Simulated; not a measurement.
**RbNaS: a Na atom hops into a vacancy**

One Na atom is taken out of a 2×2×1 supercell of RbNaS. How high is the barrier for its neighbour Na16, 3.31 Å away, to move into the hole? The program relaxes both ends, then the band.

All numbers below are computed with an electronic-structure code (DFT LDA, plane waves, PAW, scalar-relativistic, no spin polarisation).

The cell holds 23 atoms (Na7Rb8S8): a = 9.396 Å, b = 9.396 Å, c = 7.562 Å, α = 90.00°, β = 90.00°, γ = 90.00°.

The empty site lies at (4.67, 4.68, 0.02) Å, and Na16 starts at (7.01, 2.35, 0.01) Å. All atoms were shaken by about 0.02 Å to break the symmetry.

As a file:

```xyz
23
Lattice="9.3961 0.0000 0.0000 0.0000 9.3961 0.0000 0.0000 0.0000 7.5623" Properties=species:S:1:pos:R:3 pbc="T T T"
Rb    0.0082    2.3764    4.9055
Rb    2.3379   -0.0401    2.6372
Na   -0.0011   -0.0214    0.0228
Na    2.3397    2.3302    0.0140
S    -0.0432    2.3518    1.5660
S     2.3410    0.0314    5.9889
Rb   -0.0279    7.0340    4.9751
Rb    2.3434    4.7090    2.6301
Na    0.0037    4.7314   -0.0019
Na    2.3846    7.0468   -0.0047
S     0.0194    7.0774    1.5382
S     2.3035    4.6986    6.0190
Rb    4.7099    2.3445    4.9178
Rb    7.0508    0.0021    2.6546
Na    4.6981    0.0152    0.0025
Na    7.0121    2.3499    0.0120
S     4.7172    2.3499    1.5458
S     7.0839   -0.0232    5.9760
Rb    4.6620    7.0100    4.8892
Rb    7.0294    4.7274    2.6443
Na    7.0424    7.0281    0.0231
S     4.6888    7.0596    1.5651
S     7.0586    4.6859    6.0249
```

The structure above is the start of the run; the results belong to its end.

| quantity | value |
| --- | --- |
| relaxation of the ends | 0.278 eV lower, moves up to 0.21 Å; 0.345 eV lower, moves up to 0.22 Å |
| barrier forwards | 0.462 eV |
| barrier backwards | 0.462 eV |
| second end relative to first | 0.000 eV |
| highest image | 3 of 0 to 6, climbing |
| band iterations | 5 |

**Reading.** Along this path the system climbs 0.46 eV from the first end (18 kT at 300 K), which at an assumed attempt frequency of 10^13 s⁻¹ means a rate near 10^5 s⁻¹. The ends differ by 1 meV at most. The input switches the test of curvatures off, so the top was not shown to be a first-order saddle. The cell of 23 atoms is small, so the barrier is not converged with size.

Which input would start the first run of this session?

A: The one that was run. It is one of several that fit.

crystal.atoms is the first end and neb.final_atoms the second, which differs in Na16 alone.

Contents of input.yaml:

```yaml
crystal:
  lattice:
    - [9.39609, 0.0, 0.0]
    - [0.0, 9.39609, 0.0]
    - [0.0, 0.0, 7.562292]
  atoms:
    - { symbol: Rb, position: [0.0008759, 0.25291634, 0.64868124] }
    - { symbol: Rb, position: [0.24882023, -0.00426872, 0.34872734] }
    - { symbol: Na, position: [-0.00011354, -0.00227279, 0.00302144] }
    - { symbol: Na, position: [0.24900313, 0.24799913, 0.00184908] }
    - { symbol: S, position: [-0.0045963, 0.25029441, 0.20708037] }
    - { symbol: S, position: [0.2491411, 0.00334547, 0.79194114] }
    - { symbol: Rb, position: [-0.00297398, 0.74860446, 0.65788605] }
    - { symbol: Rb, position: [0.24940519, 0.50116473, 0.34779573] }
    - { symbol: Na, position: [0.0003885, 0.50355212, -0.00025191] }
    - { symbol: Na, position: [0.25378891, 0.74997004, -0.00061719] }
    - { symbol: S, position: [0.00206723, 0.75323055, 0.20340791] }
    - { symbol: S, position: [0.24516048, 0.50006217, 0.79591954] }
    - { symbol: Rb, position: [0.5012605, 0.24952146, 0.6503056] }
    - { symbol: Rb, position: [0.75040031, 0.00022117, 0.3510364] }
    - { symbol: Na, position: [0.5000019, 0.00161284, 0.00032502] }
    - { symbol: Na, position: [0.74627957, 0.25009156, 0.00158444] }
    - { symbol: S, position: [0.5020428, 0.25009568, 0.20441264] }
    - { symbol: S, position: [0.75392434, -0.00247171, 0.79023838] }
    - { symbol: Rb, position: [0.49615881, 0.74605625, 0.64652029] }
    - { symbol: Rb, position: [0.74811495, 0.50311996, 0.34966963] }
    - { symbol: Na, position: [0.74950381, 0.74798662, 0.00304813] }
    - { symbol: S, position: [0.49901785, 0.75133558, 0.20696601] }
    - { symbol: S, position: [0.75123263, 0.49871242, 0.79669777] }
kpoints:
  mp_grid: { grid: [2, 2, 2] }
magnetization:
  spin_polarized: false
scf:
  occupations: { method: gaussian, width: 0.1 }
hamiltonian:
  pseudopotentials: { kind: paw }
  xc: lda
basis:
  ecutwfc: 420
neb:
  images: 5
  relax_end_points: true
  climbing: true
  f_tol: 0.1
  max_iterations: 40
  order_check: false
  final_atoms:
    - { symbol: Rb, position: [0.0008759, 0.25291634, 0.64868124] }
    - { symbol: Rb, position: [0.24882023, -0.00426872, 0.34872734] }
    - { symbol: Na, position: [-0.00011354, -0.00227279, 0.00302144] }
    - { symbol: Na, position: [0.24900313, 0.24799913, 0.00184908] }
    - { symbol: S, position: [-0.0045963, 0.25029441, 0.20708037] }
    - { symbol: S, position: [0.2491411, 0.00334547, 0.79194114] }
    - { symbol: Rb, position: [-0.00297398, 0.74860446, 0.65788605] }
    - { symbol: Rb, position: [0.24940519, 0.50116473, 0.34779573] }
    - { symbol: Na, position: [0.0003885, 0.50355212, -0.00025191] }
    - { symbol: Na, position: [0.25378891, 0.74997004, -0.00061719] }
    - { symbol: S, position: [0.00206723, 0.75323055, 0.20340791] }
    - { symbol: S, position: [0.24516048, 0.50006217, 0.79591954] }
    - { symbol: Rb, position: [0.5012605, 0.24952146, 0.6503056] }
    - { symbol: Rb, position: [0.75040031, 0.00022117, 0.3510364] }
    - { symbol: Na, position: [0.5000019, 0.00161284, 0.00032502] }
    - { symbol: Na, position: [0.49708158, 0.49836168, 0.00307495] }
    - { symbol: S, position: [0.5020428, 0.25009568, 0.20441264] }
    - { symbol: S, position: [0.75392434, -0.00247171, 0.79023838] }
    - { symbol: Rb, position: [0.49615881, 0.74605625, 0.64652029] }
    - { symbol: Rb, position: [0.74811495, 0.50311996, 0.34966963] }
    - { symbol: Na, position: [0.74950381, 0.74798662, 0.00304813] }
    - { symbol: S, position: [0.49901785, 0.75133558, 0.20696601] }
    - { symbol: S, position: [0.75123263, 0.49871242, 0.79669777] }
```

Started as:

```bash
$ dft run input.yaml --threads 4 --pin off --max-ram 8192MiB --backend cpu --events-out ev --progress --plain --runs-dir out
```

Timing: the run behind this (23 atoms in its input) needed 4.4 min (wall time) on 4 threads of AMD EPYC 7R13 (Zen 3), with a peak memory of 3.5 GiB. The host was shared, and the program was a development build.
